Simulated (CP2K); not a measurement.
# NbTe in CP2K: convergence with rel cutoff ry

The system is NbTe.

```xyz
2
Lattice="3.7030 0.0000 0.0000 -1.8515 3.2069 0.0000 0.0000 0.0000 3.6942" Properties=species:S:1:pos:R:3 pbc="T T T"
Te    1.8253    1.0794    0.0404
Nb   -0.0023    0.0079    1.8770
```

The cell comes from a database or a generator and needn't be the stable form of this composition.

The cell isn't the ideal one: atoms moved at random, drawn with an rms of 0.05 Å.

- Program: CP2K 2026.2
- Task: single point
- Functional: RPBE
- Potentials or basis: POTENTIAL_UZH Te GTH-PBE-q6, Nb GTH-PBE-q13; TZVP-MOLOPT-PBE-GTH basis
- Density cutoff: 6123 eV
- k mesh: 6 × 6 × 6
- Occupations: fermi-dirac, width 0.05 eV
- Spin: no spin polarisation

These are the settings of the first run; the series varies rel cutoff ry, with any setting tied to it.

Hardware: 1 thread of Intel(R) Xeon(R) Platinum 8375C CPU @ 2.90GHz (Ice Lake) (shared host).

```
rel cutoff ry  energy less the tightest run, at zero smearing (meV/atom)  SCF cycles  CPU time (s)  peak memory (GiB)
           20                                                    -514.84          14            36               0.35
           30                                                      -0.01          14            37               0.35
           40                                                       0.16          15            43               0.34
           50                                                      -0.01          14            40               0.35
           60                                                       0.00          14            41               0.35
           80                                                       0.00          14            49               0.35
          100                                                       0.00          14            59               0.35
```

Against the tightest run, the energy stays within 1 meV/atom from 30 on. The tightest run that finished is the yardstick and may itself not be fully converged.

Caveat, for the tightest run too: the basis of atomic orbitals isn't converged, which shifts pressures, moduli and gaps. Spin-orbit coupling is left out, which matters for the levels of Te.
